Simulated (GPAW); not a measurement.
# AlP (F-43m) in GPAW: notebook, part 2 of 3

GPAW 26.7.0.

### Step 4. Dielectric tensor, PBE

This run uses another cell than the first one, of 20.65 Å³/atom, 0.981 times its volume.

File run.py:

```python
import numpy as np
from ase.dft.bandgap import bandgap
from ase.io import read, write
from gpaw import GPAW, PW
from gpaw.response.df import DielectricFunction

atoms = read('POSCAR')

calc = GPAW(mode=PW(450),
            xc='PBE',
            kpts={'size': (7, 7, 7), 'gamma': True},
            occupations={'name': 'fermi-dirac', 'width': 0.001},
            nbands=11,
            convergence={'density': 1e-06},
            maxiter=150,
            txt='gpaw.txt')
atoms.calc = calc
energy = atoms.get_potential_energy()
calc.write('gs.gpw')
write('result.traj', atoms)
print(f'Energy: {energy:.6f} eV')
print('Fermi level:', round(calc.get_fermi_level(), 4), 'eV')
print(f'Gap: {bandgap(calc)[0]:.4f} eV, direct: {bandgap(calc, direct=True)[0]:.4f} eV')

for size in [(21, 21, 21)]:
    name = 'x'.join(str(n) for n in size)
    dense = calc.fixed_density(kpts={'size': size, 'gamma': True},
                               nbands=30, convergence={'bands': 24, 'eigenstates': 1e-7},
                               update_fermi_level=True, txt=f'dense-{name}.txt')
    dense.write(f'{name}.gpw', mode='all')
    df = DielectricFunction(f'{name}.gpw', frequencies=np.array([0.0]), hilbert=False, eta=0.001,
                            ecut=80, nbands=24, intraband=False, txt=f'df-{name}.txt')
    for xc in ['RPA']:
        for direction in ['x', 'y', 'z', [0, 1, 1], [1, 0, 1], [1, 1, 0]]:
            e0, e = df.get_macroscopic_dielectric_constant(xc=xc, direction=direction)
            print(f'{name} {xc} {direction}: {e0:.4f} without, {e:.4f} with local fields')
```

File POSCAR:

```
AlP
1.0
    0.0000000000      2.7435501949      2.7435501949
    2.7435501949      0.0000000000      2.7435501949
    2.7435501949      2.7435501949      0.0000000000
P Al
1 1
Direct
    0.7500000000      0.7500000000      0.7500000000
    0.0000000000      0.0000000000      0.0000000000
```

Potentials or basis: GPAW PAW data sets (gpaw-data 1.2.1), pw.

On the command line:

```console
OMP_NUM_THREADS=1 python run.py
```

gpaw.txt:

```text
__  _  _
 | _ |_)|_||  |
 |__||  | ||/\| - 26.7.0

Input parameters:
  mode=PW(ecut=450.00000000000006),
  convergence={'density': 1e-06},
  kpts=MonkhorstPack(size=(7, 7, 7), gamma=True),
  maxiter=150,
  nbands=11,
  occupations=Occupations(name='fermi-dirac', width=0.001),
  xc=XC(name='PBE')

Diagonalizing LCAO Hamiltonian
Converting LCAO to pw mode

                    P

       Al

Atoms  # Å, Bohr magnetons
|   | symbol |        x |        y |        z |    initial magnetic moments |
|---|--------|----------|----------|----------|-----------------------------|
| 0 |      P | 4.115325 | 4.115325 | 4.115325 | ( 0.0000,  0.0000,  0.0000) |
| 1 |     Al | 0.000000 | 0.000000 | 0.000000 | ( 0.0000,  0.0000,  0.0000) |

Unit cell  # Å
| periodic |        x |        y |        z |  lengths |    angles |
|----------|----------|----------|----------|----------|-----------|
|      yes | 0.000000 | 2.743550 | 2.743550 | 3.879966 | 60.000000 |
|      yes | 2.743550 | 0.000000 | 2.743550 | 3.879966 | 60.000000 |
|      yes | 2.743550 | 2.743550 | 0.000000 | 3.879966 | 60.000000 |

Number of symmetries: 24
Symmetry operations  # r_c * U_cc + t_c -> r_c
|    | kind |            matrix            |
|----|------|------------------------------|
|  0 |  E   |  1, 0, 0,  0, 1, 0,  0, 0, 1 |
|  1 |  σ   |  1, 0, 0,  0, 0, 1,  0, 1, 0 |
|  2 |  σ   |  1, 0,-1,  0, 1,-1,  0, 0,-1 |
|  3 |  C3  |  1, 0,-1,  0, 0,-1,  0, 1,-1 |
|  4 |  C3  |  1,-1, 0,  0,-1, 1,  0,-1, 0 |
|  5 |  σ   |  1,-1, 0,  0,-1, 0,  0,-1, 1 |
|  6 |  σ   |  0, 1, 0,  1, 0, 0,  0, 0, 1 |
|  7 |  C3  |  0, 1, 0,  0, 0, 1,  1, 0, 0 |
|  8 |  C2  |  0, 1,-1,  1, 0,-1,  0, 0,-1 |
|  9 |  S4  |  0, 1,-1,  0, 0,-1,  1, 0,-1 |
| 10 |  C3  |  0, 0, 1,  1, 0, 0,  0, 1, 0 |
| 11 |  σ   |  0, 0, 1,  0, 1, 0,  1, 0, 0 |
| 12 |  S4  |  0, 0,-1,  1, 0,-1,  0, 1,-1 |
| 13 |  C3  |  0, 0,-1,  0, 1,-1,  1, 0,-1 |
| 14 |  S4  |  0,-1, 1,  1,-1, 0,  0,-1, 0 |
| 15 |  C2  |  0,-1, 1,  0,-1, 0,  1,-1, 0 |
| 16 |  C3  |  0,-1, 0,  1,-1, 0,  0,-1, 1 |
| 17 |  S4  |  0,-1, 0,  0,-1, 1,  1,-1, 0 |
| 18 |  S4  | -1, 1, 0, -1, 0, 1, -1, 0, 0 |
| 19 |  C3  | -1, 1, 0, -1, 0, 0, -1, 0, 1 |
| 20 |  C3  | -1, 0, 1, -1, 1, 0, -1, 0, 0 |
| 21 |  S4  | -1, 0, 1, -1, 0, 0, -1, 1, 0 |
| 22 |  σ   | -1, 0, 0, -1, 1, 0, -1, 0, 1 |
| 23 |  C2  | -1, 0, 0, -1, 0, 1, -1, 1, 0 |

BZ-sampling:
  Number of BZ points: 343
  Number of IBZ points: 20

  Monkhorst-Pack size: [7, 7, 7]
  Monkhorst-Pack shift: [0, 0, 0]

K-points  # in reciprocal-cell coordinates
|     |                                coordinates |     weight |
|-----|--------------------------------------------|------------|
|   0 | (  0.00000000,   0.00000000,   0.00000000) | 0.00291545 |
|   1 | (  0.14285714,   0.14285714,   0.00000000) | 0.01749271 |
|   2 | (  0.14285714,   0.14285714,   0.14285714) | 0.02332362 |
|   3 | (  0.28571429,   0.14285714,   0.14285714) | 0.03498542 |
|   4 | (  0.28571429,   0.28571429,   0.00000000) | 0.01749271 |
|   5 | (  0.28571429,   0.28571429,   0.14285714) | 0.06997085 |
|   6 | (  0.28571429,   0.28571429,   0.28571429) | 0.02332362 |
|   7 | (  0.42857143,  -0.28571429,  -0.28571429) | 0.03498542 |
|   8 | (  0.42857143,   0.28571429,  -0.42857143) | 0.13994169 |
|   9 | (  0.42857143,   0.28571429,  -0.28571429) | 0.06997085 |
| ... |                                            |            |
|  19 | (  0.42857143,   0.42857143,   0.42857143) | 0.02332362 |

Plane wave coefficients: 911
Cutoff: 450.00000000000006 eV

Spin-components: 1 (collinear spins)
Bands:           11
Projectors:      10
Spin-degeneracy: 2
Datatype:        complex128

Parallelization:
  kpt:    1
  domain: 1
  band:   1

Density:
  Valence electrons: 8.0
  Components: 1
  Grid points: [20 20 20]
  Charge: 0.0  # |e|

Potential:
  Grid points: [20 20 20]

species:
  P:
    name:    Phosphorus
    Z:       15.0
    valence: 5
    core:    10
    charge:  0.0  # [|e|]
    compensation charges:
      type: gauss
      rc: 0.30  # [Å]
      lmax: 2
    cutoffs:
      filter: 1.69  # [Å]
      core: 1.81  # [Å]
    projectors
    | kind |    occ | energy [eV] | rcut [Å] |
    |------|--------|-------------|----------|
    |   3s |  2.000 |     -13.968 |    0.953 |
    |   3p |  3.000 |      -5.506 |    0.953 |
    |    s |        |      13.244 |    0.953 |
    |    p |        |      21.705 |    0.953 |
    |    d |        |       0.000 |    0.953 |

    Using partial waves for P as LCAO basis

  Al:
    name:    Aluminium
    Z:       13.0
    valence: 3
    core:    10
    charge:  0.0  # [|e|]
    compensation charges:
      type: gauss
      rc: 0.34  # [Å]
      lmax: 2
    cutoffs:
      filter: 1.91  # [Å]
      core: 2.36  # [Å]
    projectors
    | kind |    occ | energy [eV] | rcut [Å] |
    |------|--------|-------------|----------|
    |   3s |  2.000 |      -7.753 |    1.085 |
    |   3p |  1.000 |      -2.712 |    1.085 |
    |    s |        |      19.459 |    1.085 |
    |    p |        |      24.499 |    1.085 |
    |    d |        |       0.000 |    1.085 |

    Using partial waves for Al as LCAO basis

Reference energy: -15906.336924  # eV

eigensolver:
  PPCG
  Converge bands: occupied
  niter=2

density mixing:
  MSR1-Mixer
  Pratt-step length: 0.05
  Maximum mixing coefficient: 0.75
  Old densities: 10
  SVD Regularization: 0.005
  Good broyden scale: 1.0
  Trust region scale: 1.0
  Backstep threshold: 4.0
  History deletion threshold: 6.0
  Fourier metric: weight=20.0, sigma=0.015

occupation numbers:
  Fermi-Dirac:
    width: 0.0010  # eV

poisson solver:
  ecut: 3600.0000000000005  # eV

xc functional:
  name: PBE with 2 nearest neighbor stencil

convergence criteria:
- Maximum integral of absolute [dens]ity change: 1e-06 electrons / valence electron
- Maximum [total energy] change in last 3 cyles: 0.0005 eV / valence electron
- Maximum integral of absolute [eigenst]ate change: 4e-08 eV^2 / valence electron
maximum number of iterations: 150

SCF iterations
|iter     | |      energy | eigst |  dens |
|---------|-|-------------|-------|-------|
|iter:   1| |  -10.571532 | -0.23 |       |
|iter:   2| |  -10.525590 | -2.33 | -0.78 |
|iter:   3| |  -10.331277 | -1.78 | -0.81 |
|iter:   4| |  -10.333006 | -3.30 | -1.48 |
|iter:   5| |  -10.333327c| -4.37 | -2.05 |
|iter:   6| |  -10.333366c| -5.83 | -2.77 |
|iter:   7| |  -10.333367c| -7.41c| -3.70 |
|iter:   8| |  -10.333367c| -8.66c| -4.22 |
|iter:   9| |  -10.333367c| -9.04c| -5.15 |
|iter:  10| |  -10.333367c| -9.58c| -5.70 |
|iter:  11| |  -10.333367c|-10.54c| -6.75c|

Converged in 11 steps
Energy contributions relative to reference atoms: (reference = -15906.336924)

Energy contributions:
  Kinetic:          13.478569
  Coulomb:         -11.922356
  Zero:             -0.020452
  External:          0.000000
  Xc:              -11.869129
  Entropy:          -0.000000
  Spinorbit:         0.000000
  ----------------------------
  Free energy:     -10.333367
  Extrapolated:    -10.333367

dipole moment: (-6.486201, -6.486201, -6.486201)  # |e|*Ang

Fermi level: 5.334
Eigenvalues  # (at kpt = [0.000, 0.000, 0.000])
| band index |      eig [eV] | occ [0-2] |
|------------|---------------|-----------|
|          0 |        -7.299 |     2.000 |
|          1 |         4.124 |     2.000 |
|          2 |         4.124 |     2.000 |
|          3 |         4.124 |     2.000 |
|          4 |         7.298 |     0.000 |
|          5 |         8.661 |     0.000 |
|          6 |         8.661 |     0.000 |
|          7 |         8.661 |     0.000 |
|          8 |        12.913 |     0.000 |
|          9 |        12.913 |     0.000 |
|         10 |        14.336 |     0.000 |

Gap: 1.731 eV
Transition (v -> c):
  (s=0, k=0, n=3, [0.00, 0.00, 0.00]) -> (s=0, k=16, n=4, [0.43, 0.43, 0.00])
Direct/indirect transitions are different
Direct gap: 3.174 eV
Transition at: (s=0, k=0, n=3, [0.00, 0.00, 0.00])
# Writing to gs.gpw (mode='')
```

Hardware: 1 thread of Intel Xeon at 2.50GHz (Skylake/Cascade Lake), shared host.

Results:

```
Free energy                             : -10.3334 eV
Band gap on the k mesh                  : 1.73 eV, indirect (least direct gap 3.17 eV)
Electronic dielectric tensor (diagonal) : 7.47
```

Electronic dielectric tensor:
```
7.47 0.00 0.00
0.00 7.47 0.00
0.00 0.00 7.47
```

Caveat: the long-wavelength limit can be off by a per cent or two; an odd mesh through Γ misses points on the zone boundary, where band edges often lie.

### Step 5. Dielectric tensor, PBE

run.py is that of step 4.

File POSCAR:

```
AlP
1.0
    0.0000000000      2.7613659551      2.7613659551
    2.7613659551      0.0000000000      2.7613659551
    2.7613659551      2.7613659551      0.0000000000
P Al
1 1
Direct
    0.7500000000      0.7500000000      0.7500000000
    0.0000000000      0.0000000000      0.0000000000
```

Potentials or basis: GPAW PAW data sets (gpaw-data 1.2.1), pw.

On the command line:

```console
OMP_NUM_THREADS=1 python run.py
```

gpaw.txt:

```text
__  _  _
 | _ |_)|_||  |
 |__||  | ||/\| - 26.7.0

Input parameters:
  mode=PW(ecut=450.00000000000006),
  convergence={'density': 1e-06},
  kpts=MonkhorstPack(size=(7, 7, 7), gamma=True),
  maxiter=150,
  nbands=11,
  occupations=Occupations(name='fermi-dirac', width=0.001),
  xc=XC(name='PBE')

Diagonalizing LCAO Hamiltonian
Converting LCAO to pw mode

                    P

       Al

Atoms  # Å, Bohr magnetons
|   | symbol |        x |        y |        z |    initial magnetic moments |
|---|--------|----------|----------|----------|-----------------------------|
| 0 |      P | 4.142049 | 4.142049 | 4.142049 | ( 0.0000,  0.0000,  0.0000) |
| 1 |     Al | 0.000000 | 0.000000 | 0.000000 | ( 0.0000,  0.0000,  0.0000) |

Unit cell  # Å
| periodic |        x |        y |        z |  lengths |    angles |
|----------|----------|----------|----------|----------|-----------|
|      yes | 0.000000 | 2.761366 | 2.761366 | 3.905161 | 60.000000 |
|      yes | 2.761366 | 0.000000 | 2.761366 | 3.905161 | 60.000000 |
|      yes | 2.761366 | 2.761366 | 0.000000 | 3.905161 | 60.000000 |

Number of symmetries: 24
Symmetry operations  # r_c * U_cc + t_c -> r_c
|    | kind |            matrix            |
|----|------|------------------------------|
|  0 |  E   |  1, 0, 0,  0, 1, 0,  0, 0, 1 |
|  1 |  σ   |  1, 0, 0,  0, 0, 1,  0, 1, 0 |
|  2 |  σ   |  1, 0,-1,  0, 1,-1,  0, 0,-1 |
|  3 |  C3  |  1, 0,-1,  0, 0,-1,  0, 1,-1 |
[... 130 lines left out ...]
  Trust region scale: 1.0
  Backstep threshold: 4.0
  History deletion threshold: 6.0
  Fourier metric: weight=20.0, sigma=0.015

occupation numbers:
  Fermi-Dirac:
    width: 0.0010  # eV

poisson solver:
  ecut: 3600.0000000000005  # eV

xc functional:
  name: PBE with 2 nearest neighbor stencil

convergence criteria:
- Maximum integral of absolute [dens]ity change: 1e-06 electrons / valence electron
- Maximum [total energy] change in last 3 cyles: 0.0005 eV / valence electron
- Maximum integral of absolute [eigenst]ate change: 4e-08 eV^2 / valence electron
maximum number of iterations: 150

SCF iterations
|iter     | |      energy | eigst |  dens |
|---------|-|-------------|-------|-------|
|iter:   1| |  -10.569385 | -0.24 |       |
|iter:   2| |  -10.523875 | -2.32 | -0.78 |
|iter:   3| |  -10.333106 | -1.79 | -0.81 |
|iter:   4| |  -10.334757 | -3.32 | -1.48 |
|iter:   5| |  -10.335054c| -4.37 | -2.05 |
|iter:   6| |  -10.335097c| -5.81 | -2.77 |
|iter:   7| |  -10.335098c| -7.39 | -3.70 |
|iter:   8| |  -10.335098c| -8.66c| -4.25 |
|iter:   9| |  -10.335098c| -8.91c| -5.11 |
|iter:  10| |  -10.335098c| -9.62c| -5.74 |
|iter:  11| |  -10.335098c|-10.53c| -6.71c|

Converged in 11 steps
Energy contributions relative to reference atoms: (reference = -15906.336924)

Energy contributions:
  Kinetic:          11.758858
  Coulomb:         -10.545840
  Zero:             -0.019177
  External:          0.000000
  Xc:              -11.528939
  Entropy:          -0.000000
  Spinorbit:         0.000000
  ----------------------------
  Free energy:     -10.335098
  Extrapolated:    -10.335098

dipole moment: (-6.569203, -6.569203, -6.569203)  # |e|*Ang

Fermi level: 5.086
Eigenvalues  # (at kpt = [0.000, 0.000, 0.000])
| band index |      eig [eV] | occ [0-2] |
|------------|---------------|-----------|
|          0 |        -7.358 |     2.000 |
|          1 |         3.956 |     2.000 |
|          2 |         3.956 |     2.000 |
|          3 |         3.956 |     2.000 |
|          4 |         6.966 |     0.000 |
|          5 |         8.466 |     0.000 |
|          6 |         8.466 |     0.000 |
|          7 |         8.466 |     0.000 |
|          8 |        12.723 |     0.000 |
|          9 |        12.723 |     0.000 |
|         10 |        14.035 |     0.000 |

Gap: 1.763 eV
Transition (v -> c):
  (s=0, k=0, n=3, [0.00, 0.00, 0.00]) -> (s=0, k=16, n=4, [0.43, 0.43, 0.00])
Direct/indirect transitions are different
Direct gap: 3.010 eV
Transition at: (s=0, k=0, n=3, [0.00, 0.00, 0.00])
# Writing to gs.gpw (mode='')
```

stdout:

```text
Energy: -10.335098 eV
Fermi level: 5.0865 eV
Gap: 1.7630 eV, direct: 3.0096 eV
21x21x21 RPA x: 8.6985 without, 7.4995 with local fields
21x21x21 RPA y: 8.6985 without, 7.4995 with local fields
21x21x21 RPA z: 8.6985 without, 7.4995 with local fields
21x21x21 RPA [0, 1, 1]: 8.6985 without, 7.4995 with local fields
21x21x21 RPA [1, 0, 1]: 8.6985 without, 7.4995 with local fields
21x21x21 RPA [1, 1, 0]: 8.6985 without, 7.4995 with local fields
```

df-21x21x21.txt:

```text
FrequencyGridDescriptor(from 0.000 to 0.000 eV, 1 points)
FrequencyGridDescriptor(from 0.000 to 0.000 eV, 1 points)

Calculating chi0 body with:
    Ground state adapter containing:
    Number of spins: 1
    Number of kpoints: 9261
    Number of irreducible kpoints: 286
    Number of completely occupied states: 4
    Number of partially occupied states: 4

    Linear response parametrization:
    q_c: [0.0, 0.0, 0.0]
    Number of frequency points: 1
    Planewave cutoff: 80.0
    Number of bands: 24
    Number of planewaves: 65
    Broadening (eta): 0.001

Integrating chi0 body.

Symmetries of q_c:
    Direct symmetries (Uq -> q): 24
    Indirect symmetries (TUq -> q): 24
In total 48 allowed symmetries.

Integral kind: response function

Calculating chi0 optical extensions with:
    Ground state adapter containing:
    Number of spins: 1
    Number of kpoints: 9261
    Number of irreducible kpoints: 286
    Number of completely occupied states: 4
    Number of partially occupied states: 4

    Linear response parametrization:
    Number of frequency points: 1
    Planewave cutoff: 80.0
    Number of bands: 24
    Number of planewaves: 65
    Broadening (eta): 0.001
Integrating chi0 head and wings.

Symmetries of q_c:
    Direct symmetries (Uq -> q): 24
    Indirect symmetries (TUq -> q): 24
In total 48 allowed symmetries.

Integral kind: response function wings

Finished calculating chi0
```

Hardware: 1 thread of Intel Xeon at 2.50GHz (Skylake/Cascade Lake), shared host.

What came out:

| Property | Result |
| --- | --- |
| Free energy | -10.3351 eV |
| Band gap on the k mesh | 1.76 eV, indirect (least direct gap 3.01 eV) |
| Electronic dielectric tensor (diagonal) | 7.50 |

Electronic dielectric tensor:
```
7.50 0.00 0.00
0.00 7.50 0.00
0.00 0.00 7.50
```

Caveat: the long-wavelength limit can be off by a per cent or two; an odd mesh through Γ misses points on the zone boundary, where band edges often lie.

[end of part 2 of 3]
